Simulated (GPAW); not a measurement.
A run of GPAW 26.7.0 is set up as follows.

The input run.py:

```python
from ase import Atoms
from ase.dft.bandgap import bandgap
from ase.io import write
from ase.units import GPa
from gpaw import GPAW, PW

atoms = Atoms(['Ge', 'Ge', 'Cr', 'Cr', 'Cr', 'Cr', 'C', 'C'],
              cell=[[2.9820174295, 0.0, 0.0],
                    [-1.4910087147, 2.5825028484, 0.0],
                    [0.0, 0.0, 12.21742986]],
              scaled_positions=[[0.3333333333, 0.6666666667, 0.75],
                                [0.6666666667, 0.3333333333, 0.25],
                                [0.6666666667, 0.3333333333, 0.91122481],
                                [0.3333333333, 0.6666666667, 0.08877519],
                                [0.3333333333, 0.6666666667, 0.41122481],
                                [0.6666666667, 0.3333333333, 0.58877519],
                                [0.0, 0.0, 0.0],
                                [0.0, 0.0, 0.5]],
              pbc=True)
atoms.set_initial_magnetic_moments([0.0, 0.0, 3.0, 3.0, 3.0, 3.0, 0.0, 0.0])

calc = GPAW(mode=PW(800),
            xc='LDA',
            kpts={'size': (7, 7, 2), 'gamma': True},
            occupations={'name': 'fermi-dirac', 'width': 0.05},
            nbands=43,
            convergence={'density': 1e-05, 'energy': 1e-05},
            maxiter=150,
            txt='gpaw.txt')
atoms.calc = calc
energy = atoms.get_potential_energy()
forces = atoms.get_forces()
stress = atoms.get_stress()
calc.write('gs.gpw')
write('result.traj', atoms)
print(f'Energy: {energy:.6f} eV')
print('Forces (eV/A):')
print(forces.round(4))
print('Stress (GPa):', (stress / GPa).round(3))
print('Moments:', calc.get_magnetic_moments().round(3))
print('Fermi level:', round(calc.get_fermi_level(), 4), 'eV')
print(f'Gap: {bandgap(calc)[0]:.4f} eV, direct: {bandgap(calc, direct=True)[0]:.4f} eV')

path = atoms.cell.bandpath('GMKGALHA,LM,KH', npoints=80, eps=1e-4)
bs_calc = calc.fixed_density(kpts=path, symmetry='off', nbands=64,
                             convergence={'bands': 'CBM+6.0', 'eigenstates': 1e-6}, txt='bands.txt')
bs = bs_calc.band_structure()
bs.write('bs.json')
print(f'Gap on the path: {bandgap(bs_calc)[0]:.4f} eV')
```

Potentials or basis: the program's PAW data sets (release 1.2.1) made for this functional, pw.

The run is started by

```sh
$ OMP_NUM_THREADS=1 python run.py
```

(1) Predict the site moments.

(2) What does it give for the largest force?

(3) Estimate the net moment.

(4) Estimate the pressure.

## Answers

(1) Ge -0.00; Cr +0.31; C -0.01 μB.

(2) 1.442 eV/Å.

(3) 1.27 μB per cell.

(4) -23.8 GPa.

Caveat: forces of over 1 eV/Å show positions far from the minimum, so gaps and moduli don't describe the material at rest.

Time and hardware: the LDA band structure behind this (8 atoms in its input) took 22 min (wall time) on one thread of Intel Xeon at 2.7 GHz. The host was shared with other jobs.
